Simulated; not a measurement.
LiYbS2: single point with PBE

LiYbS2:

```
CELL_PARAMETERS angstrom
1.99144 1.14976 5.87835
-1.99144 1.14976 5.87835
0.00000 -2.29952 5.87835
ATOMIC_POSITIONS crystal
Yb 0.99256 0.00994 0.99435
S 0.22948 0.24460 0.25765
S 0.75568 0.75048 0.76095
Li 0.48947 0.50406 0.50645
```

The cell comes from a database or a generator and needn't be the stable form of this composition.

The cell isn't the ideal one: atoms moved at random, drawn with an rms of 0.05 Å.

```yaml
Program: an electronic-structure code
Task: single point
Functional: PBE
Potentials_or_basis: built-in PAW
Cutoff: "420 eV (not typed: the program's choice for these potentials)"
k_mesh: 8 × 8 × 8
Occupations: fermi-dirac, width 0.05 eV
Spin: collinear spin, ferromagnetic start
Starting_moments: "[1.0, 0.0, 0.0, 0.0] μB"
```

* Pressure: -2.6 GPa
* Largest force: 0.773 eV/Å
* Band gap on the k mesh: none (metal or under the smearing width)
* Net moment: 0.68 μB per cell
* Absolute moment: 0.68 μB per cell
* Site moments: Yb +0.48; S +0.07, +0.08; Li +0.00 μB

Forces on the atoms (eV/Å):
```
Yb   0.105 -0.222  0.116
S    0.015  0.176  0.672
S   -0.135  0.050 -0.759
Li   0.015 -0.004 -0.030
```

Stress tensor (GPa, compression positive):
```
-3.50 -0.12 -0.29
-0.12 -3.25 -0.25
-0.29 -0.25 -1.14
```

Levels at points of the mesh, in eV from the Fermi level:
Spin up:
```
              k point  band 16  band 17  band 18  band 19  band 20  band 21  band 22  band 23  band 24
   (0.00, 0.00, 0.00)    -0.62    -0.60     0.14     0.17     0.54     4.20     4.31     4.35     4.67
  (0.00, 0.00, -0.50)    -0.70    -0.64    -0.58    -0.52    -0.22     3.45     6.16     6.20     6.35
  (0.00, -0.50, 0.00)    -0.70    -0.64    -0.58    -0.52    -0.22     3.45     6.15     6.25     6.33
 (0.00, -0.50, -0.50)    -0.69    -0.65    -0.57    -0.48    -0.29     2.63     5.30     5.32     6.65
  (-0.50, 0.00, 0.00)    -0.70    -0.64    -0.58    -0.51    -0.22     3.48     6.12     6.32     6.35
 (-0.50, 0.00, -0.50)    -0.70    -0.65    -0.57    -0.47    -0.28     2.61     5.28     5.31     6.65
 (-0.50, -0.50, 0.00)    -0.70    -0.65    -0.57    -0.47    -0.28     2.61     5.27     5.31     6.65
(-0.50, -0.50, -0.50)    -0.62    -0.62    -0.58    -0.05    -0.03     3.60     4.36     4.42     5.77
```
Spin down:
| k point | band 17 | band 18 | band 19 | band 20 | band 21 | band 22 |
| --- | --- | --- | --- | --- | --- | --- |
| (0.00, 0.00, 0.00) | -0.25 | 0.35 | 0.39 | 0.75 | 4.24 | 4.33 |
| (0.00, 0.00, -0.50) | -0.27 | -0.22 | -0.17 | 0.01 | 3.48 | 6.21 |
| (0.00, -0.50, 0.00) | -0.27 | -0.22 | -0.17 | 0.01 | 3.49 | 6.20 |
| (0.00, -0.50, -0.50) | -0.27 | -0.22 | -0.19 | 0.05 | 2.66 | 5.34 |
| (-0.50, 0.00, 0.00) | -0.27 | -0.22 | -0.16 | 0.01 | 3.52 | 6.17 |
| (-0.50, 0.00, -0.50) | -0.27 | -0.22 | -0.18 | 0.05 | 2.64 | 5.32 |
| (-0.50, -0.50, 0.00) | -0.27 | -0.22 | -0.18 | 0.05 | 2.63 | 5.31 |
| (-0.50, -0.50, -0.50) | -0.27 | 0.00 | 0.20 | 0.22 | 3.64 | 4.39 |

Wall time 84 s on 2 threads of Intel(R) Xeon(R) CPU @ 2.60GHz (Ice Lake) (shared host), peak memory 1 GiB.

Caveat: spin-orbit coupling is left out, which moves the levels of the heavy elements; without U or exact exchange the f levels are misplaced, which can close gaps and shift moments and volumes. The state reached can hang on the start; a lower one may exist.
